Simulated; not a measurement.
Runs of the program on CsPbBr3. The structure is cubic, space group Pm-3m (No. 221). Conventional cell: a = 5.870 Å, b = 5.870 Å, c = 5.870 Å, α = 90.00°, β = 90.00°, γ = 90.00°. Pb (site symmetry m-3m) has 6 Br at 2.94 Å as nearest neighbours. Around Cs (site symmetry m-3m) lie 12 Br at 4.15 Å. Br (site symmetry 4/mmm) has 2 Pb at 2.94 Å as nearest neighbours. Measurements of this composition are mostly on another form, of space group No. 62.

| level | pressure (GPa) |
| --- | --- |
| PBEsol | (a) |
| PBE | 1.4 |
| LDA | -1.2 |
| r2SCAN | 0.7 |

Alike in all rows: task band structure; potentials or basis all-electron LAPW, scalar-relativistic; no spin polarisation; cell as given; k mesh 5 × 5 × 5; cutoff (eV) 188; smearing fermi-dirac 0.05 eV; basis error allowed 0.002 eV/atom.

Problem. Fill in the values left out.

Solution. (a) 0.0.

Run times: 4 timed runs behind this (inputs of 5 atoms) took 15 to 17 s of wall time each, on 4 threads of Arm Neoverse V2. The hosts were shared with other jobs. The program was a development build.
